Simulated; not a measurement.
**CdAs2: how the settings move a single-point run**

How sensitive is a single-point run of CdAs2 to its settings? A reference run comes first, then five runs with altered input.

Method: reference: DFT, PBEsol, plane waves, PAW.

3 further runs of the same task are left out: 3 that didn't finish.

**1. Starting point**

Symmetry: I4_122, No. 98, tetragonal system. The conventional cell has a = 8.050 Å, b = 8.050 Å, c = 4.709 Å, α = 90.00°, β = 90.00°, γ = 90.00°. Cd (site symmetry 222) is surrounded by 4 As at 2.72 Å. As (site symmetry 2) has 2 As at 2.44 Å and 2 Cd at 2.72 Å as nearest neighbours.

Coordinates:

```
Cd As
1.0
    -4.02523    4.02523    2.35432
     4.02523   -4.02523    2.35432
     4.02523    4.02523   -2.35432
Cd As
2 4
Direct
  0.75000 0.25000 0.50000
  0.00000 0.00000 0.00000
  0.37500 0.56292 0.68792
  0.31292 0.12500 0.68792
  0.87500 0.68708 0.31208
  0.43708 0.62500 0.31208
```

**2. Baseline**

File input.yaml:

```yaml
crystal:
  lattice:
    - [-4.0252250928, 4.0252250928, 2.3543158422]
    - [4.0252250928, -4.0252250928, 2.3543158422]
    - [4.0252250928, 4.0252250928, -2.3543158422]
  atoms:
    - { symbol: Cd, position: [0.75, 0.25, 0.5] }
    - { symbol: Cd, position: [0.0, 0.0, 0.0] }
    - { symbol: As, position: [0.375, 0.5629235514, 0.6879235514] }
    - { symbol: As, position: [0.3129235514, 0.125, 0.6879235514] }
    - { symbol: As, position: [0.875, 0.6870764486, 0.3120764486] }
    - { symbol: As, position: [0.4370764486, 0.625, 0.3120764486] }
kpoints:
  mp_grid: { grid: [4, 4, 4] }
hamiltonian:
  xc: pbesol
scf:
  occupations: { method: fixed }
  n_extra_bands: 5
output:
  forces: true
  stress: true
  eigenvalues: true
```

Started as:

```console
$ dft run input.yaml --threads 4 --pin off --max-ram 4608MiB --backend cpu --events-out ev --progress --plain --runs-dir out
```

**3. Changed: dispersion d4**

input.yaml: that of step 2 with these lines changed.

```diff
@@ -16,2 +16,3 @@
   xc: pbesol
+  dispersion: d4
 scf:
```

**4. Variant: occupations.method cold, occupations.width 0.001**

input.yaml: that of step 2 with these lines changed.

```diff
@@ -17,3 +17,3 @@
 scf:
-  occupations: { method: fixed }
+  occupations: { method: cold, width: 0.001 }
   n_extra_bands: 5
```

**5. Changed: ecutwfc 250**

input.yaml: that of step 2 with these lines changed.

```diff
@@ -23 +23,3 @@
   eigenvalues: true
+basis:
+  ecutwfc: 250
```

**6. Changing settings: ecutrho_ratio 12**

input.yaml: that of step 2 with these lines changed.

```diff
@@ -19,2 +19,3 @@
   n_extra_bands: 5
+  max_iter: 60
 output:
@@ -23 +24,3 @@
   eigenvalues: true
+basis:
+  ecutrho_ratio: 12
```

**7. Changed: ecutwfc 900**

input.yaml: that of step 2 with these lines changed.

```diff
@@ -23 +23,3 @@
   eigenvalues: true
+basis:
+  ecutwfc: 900
```

**Question.** What will these runs give? Wanted: for each run, ending; energy change; pressure; gap; force.

**Answer**, as computed:

```
                                                run     ending                                     energy change  pressure (GPa)  gap (eV)  force (eV/Å)  cycles   time
                                          reference  converged                                                 0            -1.2      0.22          0.13       7  4.7 s
                                   1: dispersion d4  converged  -210.9 meV/atom (offset of the dispersion model)            -2.4      0.22          0.15       7  4.9 s
2: occupations.method cold, occupations.width 0.001  converged                                0.0 meV/atom (σ→0)            -1.2      0.22          0.13       7  4.4 s
                                     3: ecutwfc 250  converged                                   +986.3 meV/atom            -0.7      0.22          0.19       7  2.8 s
                                4: ecutrho_ratio 12  converged                                      0.0 meV/atom            -1.2      0.22          0.13       7  6.1 s
                                     5: ecutwfc 900  converged                                     -1.2 meV/atom            -1.2      0.22          0.13       7   12 s
```

Residual by cycle in the longest SCF loop of each run; runs are numbered as in the table. The quantity is the density residual dr2, in eV.

```
cycle  reference    run 1    run 2    run 3    run 4    run 5
    1     0.0186   0.0186   0.0186    0.344   0.0186   0.0188
    2    0.00413  0.00413  0.00414   0.0219  0.00413  0.00403
    3     6.9e-4   6.9e-4   6.9e-4  0.00707   6.9e-4   7.7e-4
    4     2.3e-5   2.3e-5   2.3e-5   1.6e-4   2.3e-5   2.5e-5
    5     5.6e-6   5.6e-6   5.6e-6   1.5e-5   5.6e-6   6.4e-6
    6     5.1e-7   5.1e-7   5.1e-7   4.6e-7   5.1e-7   4.7e-7
    7     7.2e-8   7.2e-8   7.2e-8   5.6e-8   7.2e-8   6.1e-8
```

What this shows: Run 3 ran under the cutoff that the potentials recommend, as the log warns, so basis error is mixed into its values, and swamps them where the cutoff is far short. Of the variants the dearest is «ecutwfc 900» (12 s), the cheapest «ecutwfc 250» (2.8 s), on a shared host.

Run times: 7 timed runs behind this (inputs of 6 atoms; 1 unconverged or failed) lasted 2.8 s to 2.6 min of wall time each (median 4.9 s), on 4 threads of Intel Xeon at 2.5 GHz (Skylake/Cascade Lake). Of these: PBEsol single point, 4.7 s. The machines were shared, and the program was a development build.
